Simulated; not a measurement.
ScAl₂: a faulty run and its cure

Someone meant to compute ScAl₂ with PBEsol, plane waves and PAW and wrote this input. Its settings were carried over from an input for a code that works in rydberg.

```yaml
crystal:
  lattice:
    - [0.0, 3.7776526849, 3.7776526849]
    - [3.7776526849, 0.0, 3.7776526849]
    - [3.7776526849, 3.7776526849, 0.0]
  atoms:
    - { symbol: Sc, position: [0.5, 0.5, 0.5] }
    - { symbol: Sc, position: [0.75, 0.75, 0.75] }
    - { symbol: Al, position: [0.125, 0.125, 0.125] }
    - { symbol: Al, position: [0.625, 0.125, 0.125] }
    - { symbol: Al, position: [0.125, 0.625, 0.125] }
    - { symbol: Al, position: [0.125, 0.125, 0.625] }
basis:
  ecutwfc: 40
kpoints:
  mp_grid: { grid: [8, 8, 8] }
hamiltonian:
  xc: pbesol
scf:
  occupations: { method: gaussian, width: 0.1 }
  max_iter: 93
output:
  forces: true
  stress: true
  eigenvalues: true
```

Command:

```bash
dft run input.yaml --threads 1 --pin off --max-ram 2560MiB --backend cpu --events-out ev --progress --plain --runs-dir out
```

The program printed (HF is the Harris–Foulkes energy, dr2 the density residual in eV):

```text
Warning: basis.ecutwfc = 40 eV is below the records' recommended 420 eV, and the density's cutoff is lower with it unless basis.ecutrho_ratio is high enough to keep the records' density cutoff: compare with a run at a higher cutoff
Pseudopotential: Sc, paw, valence charge 11, recommended cutoff 420 eV (normal)
Pseudopotential: Al, paw, valence charge 3, recommended cutoff 420 eV (normal)
Crystal: 6 atoms, lattice volume = 107.819 Å³
Basis set: ecut = 40 eV, 59 PW (Γ), exchange–correlation on 24×24×24 points (8 copies of the dense FFT grid, shifted against one another)
Bands: 23, of which v1, the nominal top of the filled ones, is band 17 counted from 1 (16 counted from 0)
Symmetry: 48 space group operations
Space group: Fd-3m (ITA 227), of the structure as read, at distance tolerance 4.8e-5 Å
k-points: 29 of 512
PAW frozen core: Sc, regenerated for the run's functional, and the local potential with it (the file was generated under x = pbe(κ = 0.804, μ = 0.2195), c = pbe(β = 0.0667))
PAW frozen core: Al, regenerated for the run's functional, and the local potential with it (the file was generated under x = pbe(κ = 0.804, μ = 0.2195), c = pbe(β = 0.0667))
Initial density: superposition of atomic densities, corrected by the library's trained network
SCF iter   1: HF=-5990.047464 eV  Δρ=5.47e-1  dr2=3.45e2
SCF iter   2: HF=-5840.391572 eV  Δρ=3.57e-1  dr2=1.62e2
SCF iter   3: HF=-5712.692816 eV  Δρ=5.46e-2  dr2=6.67e0
SCF iter   4: HF=-5709.207928 eV  Δρ=1.34e-2  dr2=1.16e-1
   ...
SCF iter   9: HF=-5708.926463 eV  Δρ=5.67e-5  dr2=1.17e-5
SCF iter  10: HF=-5708.926460 eV  Δρ=1.72e-5  dr2=1.09e-6
SCF iter  11: F=-5708.926459 eV  HF=-5708.926459 eV  Δρ=2.47e-6  dr2=2.25e-8
SCF 1 converged in 11 iterations: F = -5708.926459 eV  dr2 = 2.25e-8
SCF converged after 11 iterations
Free energy (F): -5708.926459 eV
E sigma→0 (E₀):  -5708.918657 eV
Entropy (-TS):   -0.015605 eV (-2.601 meV/atom)
Fermi energy:    13.513768 eV
--- Forces (eV/Å), atoms counted from 1 ---
  atom   1  Sc    -0.00000000    -0.00000000     0.00000000
  atom   2  Sc    -0.00000000     0.00000000     0.00000000
  atom   3  Al    -0.00000000     0.00000000     0.00000000
  atom   4  Al    -0.00000000     0.00000000    -0.00000000
  atom   5  Al    -0.00000000    -0.00000000     0.00000000
  atom   6  Al    -0.00000000    -0.00000000     0.00000000
--- Stress (GPa, compression-positive) ---
     -625.791158      -0.000000       0.000000
        0.000000    -625.791158       0.000000
        0.000000       0.000000    -625.791158
  P = ⅓ Tr σ = -625.7912 GPa (-6257.912 kbar)
```

Task: The run finished without an error. What is wrong all the same?

Result: The fault is a cutoff meant in rydberg typed as eV. A bare number is read in eV; 1 Ry is 13.606 eV. The cure is a cutoff in eV, here the recommended one.

Mended input, as a difference (which also takes the iteration limit of the reference run):

```diff
 basis:
-  ecutwfc: 40
+  ecutwfc: 420
 scf:
-  max_iter: 93
```

Result of the mended run: a pressure of -1.03 GPa, no gap. The faulty run's energy lay 102 eV per atom higher.

Time of the mended run: 7.6 s on 1 thread of Intel(R) Xeon(R) Platinum 8259CL CPU @ 2.50GHz (Skylake/Cascade Lake), on a shared host, peak memory 0.45 GiB.